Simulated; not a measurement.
GdSi2Ru2:

```xyz
5
Lattice="-2.0881 2.0881 4.8036 2.0881 -2.0881 4.8036 2.0881 2.0881 -4.8036" Properties=species:S:1:pos:R:3 pbc="T T T"
Gd    0.0000    0.0000    0.0000
Ru    0.0000    2.0881    2.4018
Ru    2.0881    0.0000    2.4018
Si    0.0000    0.0000    6.0861
Si    0.0000    0.0000    3.5210
```

The cell is a database's computed one.

| Property | Result |
| --- | --- |
| Program | unnamed code |
| Task | relaxation of cell and atoms |
| Functional | PBEsol |
| Dispersion | D3(BJ)-ATM |
| Potentials or basis | built-in PAW |
| Cutoff | 420 eV (not typed: the program's choice for these potentials) |
| k mesh | 9 × 9 × 9 |
| Occupations | fermi-dirac, width 0.05 eV |
| Spin | collinear spin, ferromagnetic start |
| Starting moments | [7.0, 1.0, 1.0, 0.0, 0.0] μB |

At the start: volume 16.76 Å³/atom.

Question: How do energy, volume and symmetry change on relaxing?

Answer: It ends after 7 steps and the volume is 16.01 Å³/atom (-4.4 %); space group I4/mmm (No. 139, to 0.05 Å); moment 7.09 μB per cell.

Step by step:
| step | energy change (eV) | largest force (eV/Å) | volume (Å³) |
| --- | --- | --- | --- |
| 1 | 0.0000 | 0.0398 | 83.78 |
| 2 | -0.0740 | 0.0516 | 78.76 |
| 3 | -0.0863 | 0.0316 | 80.17 |
| 4 | -0.0864 | 0.0167 | 80.06 |
| 5 | -0.0864 | 0.0060 | 80.07 |
| 6 | -0.0864 | 0.0001 | 80.06 |
| 7 | -0.0855 | 0.0003 | 80.06 |

Final structure:
```yaml
crystal:
  lattice:
    - [-2.05672, 2.05672, 4.73140]
    - [2.05672, -2.05672, 4.73140]
    - [2.05672, 2.05672, -4.73140]
  atoms:
    - { symbol: Gd, position: [0.00000, 0.00000, 0.00000] }
    - { symbol: Ru, position: [0.75000, 0.25000, 0.50000] }
    - { symbol: Ru, position: [0.25000, 0.75000, 0.50000] }
    - { symbol: Si, position: [0.63059, 0.63059, 0.00000] }
    - { symbol: Si, position: [0.36941, 0.36941, 0.00000] }
```

Caveat: the plane-wave basis is chosen anew once the cell has moved, so the energies of steps on either side of that aren't comparable; without U or exact exchange the f levels are misplaced, which can shift volumes; pairwise dispersion overbinds metals, which lowers pressure and volume; the PAW data sets come from PBE, with cores solved anew for the run's functional, which leaves a small shift of forces and pressure.

Time and hardware: a run of the calculation behind this (5 atoms in its input) took 4.2 min (wall time) on one thread of Intel Xeon at 2.3 GHz, with a peak memory of 0.74 GiB. The command was `dft run input.yaml --threads 1 --pin off --max-ram 3584MiB --backend cpu --events-out ev --progress --plain --runs-dir out`. The host was shared with other jobs. The program was a development build.
